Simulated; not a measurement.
**ThTe: pressure against volume**

The task here is to estimate one member of a computed series from the others.

Program: an electronic-structure code. Level of theory: DFT PBE, scalar-relativistic. These are calculated values, not measurements.

## The starting structure

It takes space group Pm-3m (No. 221, cubic). Conventional cell: a = 3.827 Å, b = 3.827 Å, c = 3.827 Å, α = 90.00°, β = 90.00°, γ = 90.00°. Around Th (site symmetry m-3m) lie 8 Te at 3.31 Å. Te (site symmetry m-3m) has 8 Th at 3.31 Å as nearest neighbours.

As a file:

```cif
data_structure
_symmetry_space_group_name_H-M 'P 1'
_symmetry_Int_Tables_number 1
_cell_length_a 3.8270
_cell_length_b 3.8270
_cell_length_c 3.8270
_cell_angle_alpha 90.000
_cell_angle_beta 90.000
_cell_angle_gamma 90.000
_cell_volume 56.05
loop_
_atom_site_label
_atom_site_type_symbol
_atom_site_fract_x
_atom_site_fract_y
_atom_site_fract_z
_atom_site_occupancy
Th1 Th 0.00000 0.00000 0.00000 1
Te1 Te 0.50000 0.50000 0.50000 1
```

Structure: COD 9008792, as refined from experiment and not relaxed.

Atoms are numbered in the order of the input: Th1, Te2.

The first run:

Input file input.yaml:

```yaml
crystal:
  lattice:
    - [3.7621230599, 0.0, 0.0]
    - [0.0, 3.7621230599, 0.0]
    - [0.0, 0.0, 3.7621230599]
  atoms:
    - { symbol: Th, position: [0.0, 0.0, 0.0] }
    - { symbol: Te, position: [0.5, 0.5, 0.5] }
kpoints:
  mp_grid: { grid: [9, 9, 9] }
scf:
  occupations: { method: fermi_dirac, width: 0.05 }
hamiltonian:
  xc: pbe
  pseudopotentials: { kind: all_electron, lapw: { basis_error: 0.0005 } }
output:
  forces: true
  stress: true
  eigenvalues: true
```

Steps of the session up to this table: Volume × 0.95, LAPW; Volume × 0.95, PAW; Volume × 0.95, crystal datasets; Volume × 0.975, LAPW; Volume × 0.975, PAW; Volume × 1.025, LAPW; Volume × 1.025, PAW; Volume × 1.05, LAPW; Volume × 1.05, PAW; Volume × 1.05, crystal datasets.

One of the session's tables, all rows but one given; the rest of the session is left out.

It belongs to the step «Fits». 

```
          method  volume (Å³/atom)  pressure (GPa)
            LAPW            26.624            7.18
            LAPW            27.324            4.36
            LAPW            28.025            1.89
            LAPW            28.726           -0.28
            LAPW            29.426           -2.19
             PAW            26.624            7.12
             PAW            27.324               ?
             PAW            28.025            1.83
             PAW            28.726           -0.33
             PAW            29.426           -2.23
crystal datasets            26.624            7.18
crystal datasets            28.025            1.88
crystal datasets            29.426           -2.19
```

Estimate the missing values for PAW, 27.324.

As computed: pressure (GPa): 4.30. In the column «pressure (GPa)» it lies between LAPW, 28.025 (1.89) and LAPW, 27.324 (4.36).

Limits of these values: Warnings in the runs' records: gradients without spin orbit, crystal datasets made.

Timing: 13 timed runs behind this (inputs of 2 atoms) needed 3.5 to 18 s of wall time each (median 10 s), on one thread of Intel Xeon Platinum 8488C (Sapphire Rapids), where recorded. Launch command of the longest: `dft run input.yaml --threads 1 --pin off --max-ram 2048MiB --backend cpu --events-out ev --progress --plain --runs-dir out`. Some hosts were shared, and the program was a development build.
